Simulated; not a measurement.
BeF2 — electric field gradients

The cell is a Materials Project structure (computed, not necessarily an observed phase), atoms as given.

```
Be F
1.0
     6.53288    3.77176    4.78458
    -6.53288    3.77176    4.78458
     0.00000   -7.54352    4.78458
Be F
12 24
Direct
  0.12654 0.66700 0.89658
  0.33300 0.87346 0.10342
  0.89658 0.12654 0.66700
  0.33300 0.10342 0.87346
  0.66700 0.12654 0.89658
  0.10342 0.33300 0.87346
  0.66700 0.89658 0.12654
  0.87346 0.10342 0.33300
  0.89658 0.66700 0.12654
  0.87346 0.33300 0.10342
  0.12654 0.89658 0.66700
  0.10342 0.87346 0.33300
  0.01800 0.01800 0.31851
  0.75301 0.75301 0.11172
  0.85307 0.50000 0.14693
  0.73523 0.00000 0.26477
  0.14693 0.85307 0.50000
  0.26477 0.00000 0.73523
  0.24699 0.24699 0.88828
  0.68149 0.98200 0.98200
  0.24699 0.88828 0.24699
  0.85307 0.14693 0.50000
  0.98200 0.98200 0.68149
  0.50000 0.14693 0.85307
  0.00000 0.73523 0.26477
  0.26477 0.73523 0.00000
  0.88828 0.24699 0.24699
  0.31851 0.01800 0.01800
  0.73523 0.26477 0.00000
  0.75301 0.11172 0.75301
  0.00000 0.26477 0.73523
  0.50000 0.85307 0.14693
  0.01800 0.31851 0.01800
  0.11172 0.75301 0.75301
  0.98200 0.68149 0.98200
  0.14693 0.50000 0.85307
```

Atom numbers follow the list; atoms alike are taken as one site, whose name carries the number of the first.

Computed with an electronic-structure code: DFT, PBE, plane waves and PAW, scalar-relativistic, 420 eV cutoff, Γ-centred 3×3×3 k-points, Fermi–Dirac smearing 0.02 eV.

V_zz is the principal component of the electric field gradient with the largest magnitude, η = (V_xx − V_yy)/V_zz and C_Q = eQV_zz/h. Directions are in the Cartesian axes of the cell vectors above, for the atom listed; none is given where the gradient is under 0.02 or η is above 0.95.

Question: Which values are expected at the nuclei?

Answer: 

```tsv
site	first atom	first shell	V_zz (10²¹ V/m²)	η	direction of V_zz (x, y, z)
Be	1	4 F at 1.54–1.55 Å	-0.062	0.90	-0.52 0.62 0.59
F13	13	2 Be at 1.55 Å, angle 151°	10.78	0.08	1.00 0.00 0.00
F14	14	2 Be at 1.54 Å, angle 153°	11.11	0.11	1.00 0.00 0.00
F15	15	2 Be at 1.54 Å, angle 149°	10.86	0.14	0.68 -0.39 -0.61
F16	16	2 Be at 1.55 Å, angle 146°	10.52	0.16	0.00 0.00 1.00
```

At F13, F14, F15 and F16 V_zz runs parallel to the line that joins its two neighbours (within 1°) in each case.

Hardware: 1 thread of Arm Neoverse V1 (aarch64; 8 cores open to the job, memory cap 2.5 GiB, no GPU), a shared host with a load of 0.4 a core. Wall time 88 s, CPU time 88 s, peak memory 1.1 GiB.
